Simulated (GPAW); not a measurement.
# ErB2 (P6/mmm) in GPAW: single point with PBE

Aim: the single point of ErB2 with PBE.

All numbers are computed with GPAW 26.7.0; they aren't measurements. Logs are shortened: lines on timing, memory, paths and dates and some standing lists are left out, and cuts for length are marked. The log counts tension as positive stress, the text compression.

## (1) The crystal as given

Symmetry: P6/mmm, No. 191, hexagonal system. Conventional cell: a = 3.280 Å, b = 3.280 Å, c = 3.790 Å, α = 90.00°, β = 90.00°, γ = 120.00°. Er (site symmetry 6/mmm) is surrounded by 12 B at 2.68 Å. Around B (site symmetry -6m2) lie 3 B at 1.89 Å.

## (2) Single point, PBE, collinear spin, ferromagnetic start

run.py reads:

```python
from ase import Atoms
from ase.dft.bandgap import bandgap
from ase.io import write
from ase.units import GPa
from gpaw import GPAW, PW

atoms = Atoms(['Er', 'B', 'B'],
              cell=[[3.28, 0.0, 0.0],
                    [-1.64, 2.8405633244, 0.0],
                    [0.0, 0.0, 3.79]],
              scaled_positions=[[0.0, 0.0, 0.0],
                                [0.6666666667, 0.3333333333, 0.5],
                                [0.3333333333, 0.6666666667, 0.5]],
              pbc=True)
atoms.set_initial_magnetic_moments([4.5, 0.0, 0.0])

calc = GPAW(mode=PW(800),
            xc='PBE',
            kpts={'size': (9, 9, 7), 'gamma': True},
            occupations={'name': 'fermi-dirac', 'width': 0.05},
            nbands=29,
            convergence={'density': 1e-05, 'energy': 1e-05},
            maxiter=150,
            txt='gpaw.txt')
atoms.calc = calc
energy = atoms.get_potential_energy()
forces = atoms.get_forces()
stress = atoms.get_stress()
calc.write('gs.gpw')
write('result.traj', atoms)
print(f'Energy: {energy:.6f} eV')
print('Forces (eV/A):')
print(forces.round(4))
print('Stress (GPa):', (stress / GPa).round(3))
print('Moments:', calc.get_magnetic_moments().round(3))
print('Fermi level:', round(calc.get_fermi_level(), 4), 'eV')
print(f'Gap: {bandgap(calc)[0]:.4f} eV, direct: {bandgap(calc, direct=True)[0]:.4f} eV')
```

Potentials or basis: GPAW PAW data sets (gpaw-data 1.2.1), pw.

Started as:

```
$ OMP_NUM_THREADS=1 python run.py
```

gpaw.txt:

```text
__  _  _
 | _ |_)|_||  |
 |__||  | ||/\| - 26.7.0

Input parameters:
  mode=PW(ecut=800.0),
  convergence={'density': 1e-05, 'energy': 1e-05},
  kpts=MonkhorstPack(size=(9, 9, 7), gamma=True),
  maxiter=150,
  nbands=29,
  occupations=Occupations(name='fermi-dirac', width=0.05),
  xc=XC(name='PBE')

Diagonalizing LCAO Hamiltonian
Converting LCAO to pw mode

         B  B

       Er

Atoms  # Å, Bohr magnetons
|   | symbol |         x |        y |        z |    initial magnetic moments |
|---|--------|-----------|----------|----------|-----------------------------|
| 0 |     Er |  0.000000 | 0.000000 | 0.000000 | ( 0.0000,  0.0000,  4.5000) |
| 1 |      B |  1.640000 | 0.946854 | 1.895000 | ( 0.0000,  0.0000,  0.0000) |
| 2 |      B | -0.000000 | 1.893709 | 1.895000 | ( 0.0000,  0.0000,  0.0000) |

Unit cell  # Å
| periodic |         x |        y |        z |  lengths |     angles |
|----------|-----------|----------|----------|----------|------------|
|      yes |  3.280000 | 0.000000 | 0.000000 | 3.280000 |  90.000000 |
|      yes | -1.640000 | 2.840563 | 0.000000 | 3.280000 |  90.000000 |
|      yes |  0.000000 | 0.000000 | 3.790000 | 3.790000 | 120.000000 |

Number of symmetries: 24
Symmetry operations  # r_c * U_cc + t_c -> r_c
|    | kind |            matrix            |
|----|------|------------------------------|
|  0 |  σ   |  1, 1, 0,  0,-1, 0,  0, 0, 1 |
|  1 |  C2  |  1, 1, 0,  0,-1, 0,  0, 0,-1 |
|  2 |  C6  |  1, 1, 0, -1, 0, 0,  0, 0, 1 |
|  3 |  S6  |  1, 1, 0, -1, 0, 0,  0, 0,-1 |
|  4 |  E   |  1, 0, 0,  0, 1, 0,  0, 0, 1 |
|  5 |  σ   |  1, 0, 0,  0, 1, 0,  0, 0,-1 |
|  6 |  σ   |  1, 0, 0, -1,-1, 0,  0, 0, 1 |
|  7 |  C2  |  1, 0, 0, -1,-1, 0,  0, 0,-1 |
|  8 |  σ   |  0, 1, 0,  1, 0, 0,  0, 0, 1 |
|  9 |  C2  |  0, 1, 0,  1, 0, 0,  0, 0,-1 |
| 10 |  C3  |  0, 1, 0, -1,-1, 0,  0, 0, 1 |
| 11 |  S3  |  0, 1, 0, -1,-1, 0,  0, 0,-1 |
| 12 |  C6  |  0,-1, 0,  1, 1, 0,  0, 0, 1 |
| 13 |  S6  |  0,-1, 0,  1, 1, 0,  0, 0,-1 |
| 14 |  σ   |  0,-1, 0, -1, 0, 0,  0, 0, 1 |
| 15 |  C2  |  0,-1, 0, -1, 0, 0,  0, 0,-1 |
| 16 |  σ   | -1, 0, 0,  1, 1, 0,  0, 0, 1 |
| 17 |  C2  | -1, 0, 0,  1, 1, 0,  0, 0,-1 |
| 18 |  C2  | -1, 0, 0,  0,-1, 0,  0, 0, 1 |
| 19 |  i   | -1, 0, 0,  0,-1, 0,  0, 0,-1 |
| 20 |  C3  | -1,-1, 0,  1, 0, 0,  0, 0, 1 |
| 21 |  S3  | -1,-1, 0,  1, 0, 0,  0, 0,-1 |
| 22 |  σ   | -1,-1, 0,  0, 1, 0,  0, 0, 1 |
| 23 |  C2  | -1,-1, 0,  0, 1, 0,  0, 0,-1 |

BZ-sampling:
  Number of BZ points: 567
  Number of IBZ points: 48

  Monkhorst-Pack size: [9, 9, 7]
  Monkhorst-Pack shift: [0, 0, 0]

K-points  # in reciprocal-cell coordinates
|     |                                coordinates |     weight |
|-----|--------------------------------------------|------------|
|   0 | (  0.00000000,   0.00000000,   0.00000000) | 0.00176367 |
|   1 | (  0.00000000,   0.00000000,   0.14285714) | 0.00352734 |
|   2 | (  0.00000000,   0.00000000,   0.28571429) | 0.00352734 |
|   3 | (  0.00000000,   0.00000000,   0.42857143) | 0.00352734 |
|   4 | (  0.11111111,   0.00000000,   0.00000000) | 0.01058201 |
|   5 | (  0.11111111,   0.00000000,   0.14285714) | 0.02116402 |
|   6 | (  0.11111111,   0.00000000,   0.28571429) | 0.02116402 |
|   7 | (  0.11111111,   0.00000000,   0.42857143) | 0.02116402 |
|   8 | (  0.22222222,  -0.11111111,   0.00000000) | 0.01058201 |
|   9 | (  0.22222222,  -0.11111111,   0.14285714) | 0.02116402 |
| ... |                                            |            |
|  47 | (  0.44444444,   0.44444444,   0.42857143) | 0.02116402 |

Plane wave coefficients: 1834
Cutoff: 800.0 eV

Spin-components: 2 (collinear spins)
Bands:           29
Projectors:      18
Spin-degeneracy: 1
Datatype:        complex128

Parallelization:
  kpt:    1
  domain: 1
  band:   1

Density:
  Valence electrons: 28.0
  Components: 2
  Grid points: [24 24 25]
  Charge: 0.0  # |e|

Potential:
  Grid points: [24 24 25]

species:
  Er:
    name:    Erbium
    Z:       68.0
    valence: 22
    core:    46
    charge:  0.0  # [|e|]
    compensation charges:
      type: gauss
      rc: 0.35  # [Å]
      lmax: 2
    cutoffs:
      filter: 1.16  # [Å]
      core: 1.71  # [Å]
    projectors
    | kind |    occ | energy [eV] | rcut [Å] |
    |------|--------|-------------|----------|
    |   5s |  2.000 |     -51.863 |    1.164 |
    |   6s |  2.000 |      -3.832 |    1.164 |
    |   5p |  6.000 |     -26.385 |    1.164 |
    |   6p |  0.000 |      -1.134 |    1.164 |
    |   5d |  0.000 |      -0.915 |    1.164 |
    |   4f | 12.000 |      -3.131 |    1.164 |
    |    d |        |      26.296 |    1.164 |
    |    f |        |      24.080 |    1.164 |

    Using partial waves for Er as LCAO basis

  B:
    name:    Boron
    Z:       5.0
    valence: 3
    core:    2
    charge:  0.0  # [|e|]
    compensation charges:
      type: gauss
      rc: 0.20  # [Å]
      lmax: 2
    cutoffs:
      filter: 1.14  # [Å]
      core: 1.38  # [Å]
    projectors
    | kind |    occ | energy [eV] | rcut [Å] |
    |------|--------|-------------|----------|
    |   2s |  2.000 |      -9.443 |    0.635 |
    |   2p |  1.000 |      -3.606 |    0.635 |
    |    s |        |      17.768 |    0.635 |
    |    p |        |      23.605 |    0.635 |
    |    d |        |       0.000 |    0.635 |

    Using partial waves for B as LCAO basis

Reference energy: -357435.808841  # eV

eigensolver:
  PPCG
  Converge bands: occupied
  niter=2

density mixing:
  MSR1-Mixer
  Pratt-step length: 0.05
  Maximum mixing coefficient: 0.75
  Old densities: 10
  SVD Regularization: 0.005
  Good broyden scale: 1.0
  Trust region scale: 1.0
  Backstep threshold: 4.0
  History deletion threshold: 6.0
  Fourier metric: weight=20.0, sigma=0.015

occupation numbers:
  Fermi-Dirac:
    width: 0.0500  # eV

poisson solver:
  ecut: 6400.0  # eV

xc functional:
  name: PBE with 2 nearest neighbor stencil

convergence criteria:
- Maximum integral of absolute [dens]ity change: 1e-05 electrons / valence electron
- Maximum [total energy] change in last 3 cyles: 1e-05 eV / valence electron
- Maximum integral of absolute [eigenst]ate change: 4e-08 eV^2 / valence electron
maximum number of iterations: 150

SCF iterations
|iter     | |      energy | eigst |  dens |  magmom |
|---------|-|-------------|-------|-------|---------|
|iter:   1| |  -77.317981 | +0.39 |       |  +4.0847|
|iter:   2| |  -54.547358 | -1.30 | -0.37 |  +3.9110|
|iter:   3| | -232.296177 | +0.49 | -0.41 |  +1.4023|
|iter:   4| |  -19.966891 | +1.28 | -0.05 |  +1.5622|
|iter:   5| |  -20.763972 | -0.42 | -0.63 |  +2.3911|
|iter:   6| |  -22.425759 | -0.74 | -0.59 |  +1.4664|
|iter:   7| |  -18.049565 | -0.81 | -0.55 |  +2.2814|
|iter:   8| |  -18.996000 | -1.14 | -0.86 |  +1.8188|
|iter:   9| |  -17.094473 | -1.46 | -0.72 |  +2.2254|
|iter:  10| |  -17.764681 | -1.88 | -1.32 |  +1.9625|
|iter:  11| |  -17.051039 | -2.17 | -0.88 |  +2.2004|
|iter:  12| |  -17.109509 | -3.54 | -1.35 |  +2.2207|
|iter:  13| |  -17.134032 | -2.88 | -1.32 |  +2.4068|
|iter:  14| |  -17.199776 | -3.24 | -1.72 |  +2.5801|
|iter:  15| |  -17.155437 | -3.85 | -1.63 |  +2.6340|
|iter:  16| |  -17.154862 | -4.69 | -2.32 |  +2.6463|
|iter:  17| |  -17.154457 | -4.93 | -2.31 |  +2.6541|
|iter:  18| |  -17.154197 | -5.49 | -2.69 |  +2.6545|
|iter:  19| |  -17.154332c| -6.90 | -3.31 |  +2.6544|
|iter:  20| |  -17.154234c| -7.18 | -3.73 |  +2.6543|
|iter:  21| |  -17.154288c| -8.07c| -3.95 |  +2.6541|
|iter:  22| |  -17.154268c| -8.36c| -4.35 |  +2.6540|
|iter:  23| |  -17.154271c| -7.68c| -4.64 |  +2.6539|
|iter:  24| |  -17.154274c| -8.46c| -5.15c|  +2.6539|

Converged in 24 steps
Energy contributions relative to reference atoms: (reference = -357435.808841)

Energy contributions:
  Kinetic:         -72.420894
  Coulomb:          67.074975
  Zero:              1.235764
  External:          0.000000
  Xc:              -12.973399
  Entropy:          -0.141440
  Spinorbit:         0.000000
  ----------------------------
  Free energy:     -17.224994
  Extrapolated:    -17.154274

dipole moment: (-8.198257, -14.199797, -18.945972)  # |e|*Ang

Total magnetic moment: (0.000000, 0.000000, 2.653852)

Local magnetic moments
|        x |        y |        z |
|----------|----------|----------|
| 0.000000 | 0.000000 | 2.605916 |  # Er   0
| 0.000000 | 0.000000 | 0.008134 |  # B    1
| 0.000000 | 0.000000 | 0.008134 |  # B    2

Fermi level: 10.294
Eigenvalues  # (at kpt = [0.000, 0.000, 0.000])
| band index |      eig [eV] | occ [0-1] |      eig [eV] | occ [0-1] |
|------------|---------------|-----------|---------------|-----------|
|          0 |       -38.192 |     1.000 |       -37.078 |     1.000 |
|        ... |               |           |               |           |
|          7 |         8.068 |     1.000 |         9.725 |     1.000 |
|          8 |         8.068 |     1.000 |         9.928 |     0.999 |
|          9 |         8.186 |     1.000 |         9.988 |     0.998 |
|         10 |         8.186 |     1.000 |        10.197 |     0.874 |
|         11 |         8.361 |     1.000 |        10.197 |     0.874 |
|         12 |         9.611 |     1.000 |        10.205 |     0.855 |
[... 8 lines left out ...]
|         21 |        17.206 |     0.000 |        17.524 |     0.000 |
|         22 |        17.206 |     0.000 |        17.524 |     0.000 |
|        ... |               |           |               |           |
|         28 |        31.055 |     0.000 |        31.244 |     0.000 |

No gap
No difference between direct/indirect transitions

Forces  # eV/Ang
|        x |        y |       z |
|----------|----------|---------|
|  0.00000 |  0.00000 | 0.00000 |  # Er   0
|  0.00000 | -0.00000 | 0.00000 |  # B    1
| -0.00000 |  0.00000 | 0.00000 |  # B    2

Stress tensor  # eV/Ang^3
|         x |        y |         z |
|-----------|----------|-----------|
|  0.020387 | 0.000000 |  0.000000 |
| -0.000000 | 0.020387 |  0.000000 |
|  0.000000 | 0.000000 | -0.030141 |

# Writing to gs.gpw (mode='')
```

Wall time 4.8 min (1 thread of AMD EPYC 7R43 (Zen 3), shared host); peak memory 0.28 GiB.

Results:

```
Free energy            : -17.2250 eV
Pressure               : -0.6 GPa
Band gap on the k mesh : none (metal or under the smearing width)
Net moment             : 2.65 μB per cell
Site moments           : Er +2.61; B +0.01 μB
```

Stress tensor (GPa, compression positive):
```
-3.27  0.00  0.00
 0.00 -3.27  0.00
 0.00  0.00  4.83
```

Caveat: one-centre terms of the f shell are cut off; the magnetic or orbital state may not be the lowest; spin-orbit coupling is left out, which moves the levels of the heavy elements; without U or exact exchange the f levels are misplaced, which can close gaps and shift moments and volumes. The state reached can hang on the start; a lower one may exist.
